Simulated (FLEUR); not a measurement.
# GaP (P6_3mc) in FLEUR: further runs

The runs below take GaP through equation of state, with PBEsol.

Everything below comes from runs of FLEUR MaX-R8.1 (later development tree). Logs are shortened: lines on timing, memory, paths and dates and some standing lists are left out, and cuts for length are marked.

## (1) The crystal as given

The structure is hexagonal, space group P6_3mc (No. 186). Conventional cell: a = 3.842 Å, b = 3.842 Å, c = 6.333 Å, α = 90.00°, β = 90.00°, γ = 120.00°. Around Ga (site symmetry 3m) lie 4 P at 2.36 to 2.37 Å. P (site symmetry 3m) has 4 Ga at 2.36 to 2.37 Å as nearest neighbours.

Measurements of this composition are mostly on another form, of space group No. 216.

## (2) Equation of state, PBEsol, 19.02 Å³/atom (volume scaled by 0.94)

Contents of inp.xml:

```xml
<?xml version="1.0" encoding="UTF-8" standalone="no"?>
<fleurInput fleurInputVersion="0.39">
   <comment>
      GaP                                                                                                 
   </comment>
   <calculationSetup>
      <cutoffs Kmax="5.21" Gmax="16.2" GmaxXC="16.2" numbands="0"/>
      <scfLoop itmax="60" minDistance="0.00001" maxIterBroyd="15" imix="Anderson" alpha="0.05" precondParam="0.0" spinf="2.0" sdNocoIR="T"/>
      <coreElectrons ctail="T" frcor="F" kcrel="0" coretail_lmax="0"/>
      <xcFunctional name="PBEs" relativisticCorrections="F"/>
      <magnetism jspins="1"/>
      <soc l_soc="F" theta="0.0" phi="0.0" spav="F"/>
      <expertModes spex="0" secvar="F"/>
      <geometryOptimization l_f="F" forcealpha="1.0" forcemix="BFGS" epsdisp="0.00001" epsforce="0.00001"/>
      <ldaU l_linMix="F" mixParam="0.05" spinf="1.0"/>
   </calculationSetup>
   <cell>
      <bzIntegration valenceElectrons="64.0" mode="hist" fermiSmearingEnergy="0.00183747">
         <kPointListSelection listName="default-1"/>
         <!-- k-points included here -->
         <xi:include xmlns:xi="http://www.w3.org/2001/XInclude" href="kpts.xml"> </xi:include>
      </bzIntegration>
      <!-- symmetry operations included here -->
      <xi:include xmlns:xi="http://www.w3.org/2001/XInclude" href="sym.xml"> </xi:include>
      <bulkLattice scale="0.9795861087">
         <bravaisMatrix>
            <row-1>    7.2597965395977928     0.0000000000000000     0.0000000000000000</row-1>
            <row-2>   -3.6298982697988964     6.2871682296698230     0.0000000000000000</row-2>
            <row-3>    0.0000000000000000     0.0000000000000000    11.9675084252153958</row-3>
         </bravaisMatrix>
      </bulkLattice>
   </cell>
   <atomSpecies>
      <species name="Gallium (Ga)" element="Ga" atomicNumber="31">
         <mtSphere radius="2.13" gridPoints="725" logIncrement="0.017"/>
         <atomicCutoffs lmax="9" lnonsphr="9"/>
         <electronConfig flipSpins="F">
            <coreConfig>(1s1/2) (2s1/2) (2p1/2) (2p3/2)</coreConfig>
            <valenceConfig>(3s1/2) (3p1/2) (3p3/2) (4s1/2) (3d3/2) (3d5/2) (4p1/2) (4p3/2)</valenceConfig>
            <stateOccupation state="(4p1/2)" spinUp="0.166667" spinDown="0.166667"/>
            <stateOccupation state="(4p3/2)" spinUp="0.333333" spinDown="0.333333"/>
         </electronConfig>
         <energyParameters s="4" p="4" d="3" f="4"/>
         <lo type="SCLO" l="0" n="3" eDeriv="0"/>
         <lo type="SCLO" l="1" n="3" eDeriv="0"/>
         <lo type="SCLO" l="1" n="3" eDeriv="1"/>
         <lo type="HELO" l="2" n="4" eDeriv="0"/>
         <lo type="HELO" l="2" n="4" eDeriv="1"/>
         <lo type="SCLO" l="3" n="4" eDeriv="2"/>
      </species>
      <species name="Phosphorous (P)" element="P" atomicNumber="15">
         <mtSphere radius="1.88" gridPoints="639" logIncrement="0.018"/>
         <atomicCutoffs lmax="8" lnonsphr="8"/>
         <electronConfig flipSpins="F">
            <coreConfig>(1s1/2) (2s1/2)</coreConfig>
            <valenceConfig>(2p1/2) (2p3/2) (3s1/2) (3p1/2) (3p3/2)</valenceConfig>
            <stateOccupation state="(3p1/2)" spinUp="0.500000" spinDown="0.500000"/>
            <stateOccupation state="(3p3/2)" spinUp="1.000000" spinDown="1.000000"/>
         </electronConfig>
         <energyParameters s="3" p="3" d="3" f="4"/>
         <lo type="SCLO" l="1" n="2" eDeriv="0"/>
         <lo type="SCLO" l="0" n="3" eDeriv="2"/>
         <lo type="SCLO" l="2" n="3" eDeriv="2"/>
         <lo type="SCLO" l="3" n="4" eDeriv="2"/>
      </species>
   </atomSpecies>
   <atomGroups>
      <atomGroup species="Gallium (Ga)">
         <relPos label="                   1">1.000/3.000 -1.000/3.000 .0000544900</relPos>
         <relPos label="                   2">-1.000/3.000 1.000/3.000 -.4999455100</relPos>
         <force calculate="T" relaxXYZ="TTT"/>
      </atomGroup>
      <atomGroup species="Phosphorous (P)">
         <relPos label="                   3">1.000/3.000 -1.000/3.000 .3739455100</relPos>
         <relPos label="                   4">-1.000/3.000 1.000/3.000 -.1260544900</relPos>
         <force calculate="T" relaxXYZ="TTT"/>
      </atomGroup>
   </atomGroups>
   <output dos="F" band="F" slice="F">
      <checks vchk="F" cdinf="F"/>
      <bandDOS minEnergy="-.5*Htr" maxEnergy="0.5*Htr" sigma="0.015" storeEVData="T"/>
      <vacuumDOS vacdos="F" integ="F" star="F" nstars="0" locx1="0.0" locy1="0.0" locx2="0.0" locy2="0.0" nstm="0" tworkf="0.0"/>
      <unfoldingBand unfoldBand="F" supercellX="1" supercellY="1" supercellZ="1"/>
      <plotting iplot="0" polar="F">
         <plot TwoD="T" vec1="  1.0  0.0  0.0" vec2="  0.0  1.0  0.0" vec3="  0.0  0.0  1.0" zero="  0.0  0.0  0.0" file="plot"/>
      </plotting>
      <chargeDensitySlicing numkpt="0" minEigenval="0.0" maxEigenval="0.0" nnne="0" pallst="F"/>
      <specialOutput eonly="F"/>
      <moessbauerParams electricFieldGradient="T" isomerShift="T" coreHyperfine="T" valenceHyperfine="T"/>
      <magneticCircularDichroism mcd="F" energyLo="-10.0" energyUp="0.0"/>
   </output>
  <!-- We include the file relax.xml here to enable relaxations (see documentation) -->
  <xi:include xmlns:xi="http://www.w3.org/2001/XInclude" href="relax.xml"> <xi:fallback/> </xi:include>
</fleurInput>
```

Potentials or basis: all-electron, FLAPW.

Launch:

```sh
> inpgen -f crystal.txt -profile fastHighL
> # inp.xml edited to the form shown
> mpirun -n 4 fleur_MPI -pe_per_kpt 1
```

Output:

```text
Welcome to FLEUR        (www.flapw.de)
      MaX-Release 8.1          (www.max-centre.eu)

 ========== k-point set info ==========
 Selected k-point list: default-1
 k-point list type: mesh
 8 x 8 x 4
 Number of k points: 30

 ------------Calculation Setup---------------------------
 Number of MPI-tasks      :            4
 Number of PE/node        :            4
 Number of OMP-threads    :            1
 Using exactly            1  PE per kpt
 Using exactly            1  PE per kpt
 k-points in parallel     :            4
 pe's per k-point         :            1
 No of k-point loops      :            7
 Info/Warning             : your k-point parallelism is not fully load-balanced
 Using exactly            1  PE per kpt
 Using exactly            1  PE per kpt
 Eigenvalue solver        :       lapack
 Number of basis functions:         1412
 Approximate size of matrices (H+S) per k-point:         0.059 GB
 --------------------------------------------------------
 Iteration:     1   Distance:       8.81809443 me/bohr^3
 Iteration:     2   Distance:       8.05424002 me/bohr^3
 Iteration:     3   Distance:       4.39012879 me/bohr^3
 Iteration:     4   Distance:       1.38357979 me/bohr^3
 Iteration:     5   Distance:       1.12719630 me/bohr^3
 Iteration:     6   Distance:       0.26158842 me/bohr^3
 Iteration:     7   Distance:       0.16250973 me/bohr^3
 Iteration:     8   Distance:       0.03366113 me/bohr^3
 Iteration:     9   Distance:       0.00804853 me/bohr^3
 Iteration:    10   Distance:       0.00359020 me/bohr^3
 Iteration:    11   Distance:       0.00134588 me/bohr^3
 Iteration:    12   Distance:       0.00046967 me/bohr^3
 Iteration:    13   Distance:       0.00013070 me/bohr^3
 Iteration:    14   Distance:       0.00003438 me/bohr^3
 Iteration:    15   Distance:       0.00003453 me/bohr^3
 Iteration:    16   Distance:       0.00003004 me/bohr^3
 Iteration:    17   Distance:       0.00001418 me/bohr^3
 Iteration:    18   Distance:       0.00000338 me/bohr^3

 ********************************************************************
 Run finished successfully
 Stop message:
   all done
 ********************************************************************
```

It took 5.6 min on 4 MPI ranks of Intel Xeon Platinum 8259CL at 2.50GHz (Skylake/Cascade Lake), shared host.

What came out:

```
Free energy                                           : -124312.7439 eV
Band gap on the k mesh                                : 1.32 eV, indirect (least direct gap 1.43 eV)
Valence electrons inside the program's atomic spheres : Ga 19.21; P 8.44 (radii Ga 2.13, P 1.88 bohr)
```

## (3) Equation of state, PBEsol, 19.43 Å³/atom (volume scaled by 0.96)

inp.xml, as its differences from that of step 2:

```diff
@@ -24,3 +24,3 @@
       <xi:include xmlns:xi="http://www.w3.org/2001/XInclude" href="sym.xml"> </xi:include>
-      <bulkLattice scale="0.9795861087">
+      <bulkLattice scale="0.9864848297">
          <bravaisMatrix>
```

Potentials or basis: all-electron, FLAPW.

Launch:

```sh
> inpgen -f crystal.txt -profile fastHighL
> # inp.xml edited to the form shown
> mpirun -n 4 fleur_MPI -pe_per_kpt 1
```

Wall time 6.2 min (4 MPI ranks of Intel Xeon Platinum 8259CL at 2.50GHz (Skylake/Cascade Lake), shared host).

The run converged. Its results:

```yaml
Free_energy: -124312.7859 eV
Band_gap_on_the_k_mesh: 1.35 eV, indirect (least direct gap 1.38 eV)
Valence_electrons_inside_the_program's_atomic_spheres: Ga 19.19; P 8.43 (radii Ga 2.13, P 1.88 bohr)
```

## (4) Equation of state, PBEsol, 19.83 Å³/atom (volume scaled by 0.98)

inp.xml, as its differences from that of step 3:

```diff
@@ -24,3 +24,3 @@
       <xi:include xmlns:xi="http://www.w3.org/2001/XInclude" href="sym.xml"> </xi:include>
-      <bulkLattice scale="0.9864848297">
+      <bulkLattice scale="0.9932883884">
          <bravaisMatrix>
```

Launch:

```sh
> inpgen -f crystal.txt -profile fastHighL
> # inp.xml edited to the form shown
> mpirun -n 4 fleur_MPI -pe_per_kpt 1
```

Run time: 6.3 min. Hardware: 4 MPI ranks of Intel Xeon Platinum 8259CL at 2.50GHz (Skylake/Cascade Lake), shared host.

Results (log left out):

```yaml
Free_energy: -124312.8071 eV
Band_gap_on_the_k_mesh: 1.33 eV, direct
Valence_electrons_inside_the_program's_atomic_spheres: Ga 19.17; P 8.42 (radii Ga 2.13, P 1.88 bohr)
```

## (5) Equation of state, PBEsol, 20.24 Å³/atom

inp.xml, as its differences from that of step 4:

```diff
@@ -24,3 +24,3 @@
       <xi:include xmlns:xi="http://www.w3.org/2001/XInclude" href="sym.xml"> </xi:include>
-      <bulkLattice scale="0.9932883884">
+      <bulkLattice scale="1.0000000000">
          <bravaisMatrix>
```

Launch:

```sh
> inpgen -f crystal.txt -profile fastHighL
> # inp.xml edited to the form shown
> mpirun -n 4 fleur_MPI -pe_per_kpt 1
```

Wall time 7.2 min (4 MPI ranks of Intel Xeon Platinum 8259CL at 2.50GHz (Skylake/Cascade Lake), shared host).

It converged, with:

```yaml
Free_energy: -124312.8098 eV
Band_gap_on_the_k_mesh: 1.28 eV, direct
Valence_electrons_inside_the_program's_atomic_spheres: Ga 19.15; P 8.41 (radii Ga 2.13, P 1.88 bohr)
```

## (6) Equation of state, PBEsol, 20.64 Å³/atom (volume scaled by 1.02)

inp.xml, as its differences from that of step 5:

```diff
@@ -24,3 +24,3 @@
       <xi:include xmlns:xi="http://www.w3.org/2001/XInclude" href="sym.xml"> </xi:include>
-      <bulkLattice scale="1.0000000000">
+      <bulkLattice scale="1.0066227096">
          <bravaisMatrix>
```

Potentials or basis: all-electron, FLAPW.

Launch:

```sh
> inpgen -f crystal.txt -profile fastHighL
> # inp.xml edited to the form shown
> mpirun -n 4 fleur_MPI -pe_per_kpt 1
```

It took 9.2 min on 4 MPI ranks of Intel Xeon Platinum 8259CL at 2.50GHz (Skylake/Cascade Lake), shared host.

It converged, with:

```yaml
Free_energy: -124312.7959 eV
Band_gap_on_the_k_mesh: 1.23 eV, direct
Valence_electrons_inside_the_program's_atomic_spheres: Ga 19.13; P 8.39 (radii Ga 2.13, P 1.88 bohr)
```

## (7) Equation of state, PBEsol, 21.05 Å³/atom (volume scaled by 1.04)

inp.xml, as its differences from that of step 6:

```diff
@@ -24,3 +24,3 @@
       <xi:include xmlns:xi="http://www.w3.org/2001/XInclude" href="sym.xml"> </xi:include>
-      <bulkLattice scale="1.0066227096">
+      <bulkLattice scale="1.0131594038">
          <bravaisMatrix>
```

Launch:

```sh
> inpgen -f crystal.txt -profile fastHighL
> # inp.xml edited to the form shown
> mpirun -n 4 fleur_MPI -pe_per_kpt 1
```

Wall time 9 min (4 MPI ranks of Intel Xeon Platinum 8259CL at 2.50GHz (Skylake/Cascade Lake), shared host).

It converged, with:

```yaml
Free_energy: -124312.7671 eV
Band_gap_on_the_k_mesh: 1.18 eV, direct
Valence_electrons_inside_the_program's_atomic_spheres: Ga 19.11; P 8.38 (radii Ga 2.13, P 1.88 bohr)
```

## (8) Equation of state, PBEsol, 21.45 Å³/atom (volume scaled by 1.06)

inp.xml, as its differences from that of step 7:

```diff
@@ -24,3 +24,3 @@
       <xi:include xmlns:xi="http://www.w3.org/2001/XInclude" href="sym.xml"> </xi:include>
-      <bulkLattice scale="1.0131594038">
+      <bulkLattice scale="1.0196128224">
          <bravaisMatrix>
```

Launch:

```sh
> inpgen -f crystal.txt -profile fastHighL
> # inp.xml edited to the form shown
> mpirun -n 4 fleur_MPI -pe_per_kpt 1
```

Run time: 8.2 min. Hardware: 4 MPI ranks of Intel Xeon Platinum 8259CL at 2.50GHz (Skylake/Cascade Lake), shared host.

Results (log left out):

```
Free energy                                           : -124312.7250 eV
Band gap on the k mesh                                : 1.13 eV, direct
Valence electrons inside the program's atomic spheres : Ga 19.10; P 8.37 (radii Ga 2.13, P 1.88 bohr)
```

## (9) Equation of state, PBEsol

Potentials or basis: all-electron, FLAPW.

No new run: the results of the series are fitted here.

Results:

```yaml
Equilibrium_volume: 20.09 Å³/atom
Bulk_modulus_at_fixed_shape_and_positions: 85 GPa
Pressure_derivative_of_the_bulk_modulus: 4.5
```

Energy against volume, from the lowest point:
```csv
volume (Å³/atom),energy (meV/atom)
19.022,16.48
19.427,5.99
19.831,0.68
20.236,0.00
20.641,3.48
21.046,10.68
21.450,21.21
```

Caveat: the cell was scaled at fixed shape and fractional positions, which overstates the stiffness of a crystal with free parameters, most of all of layers and chains.
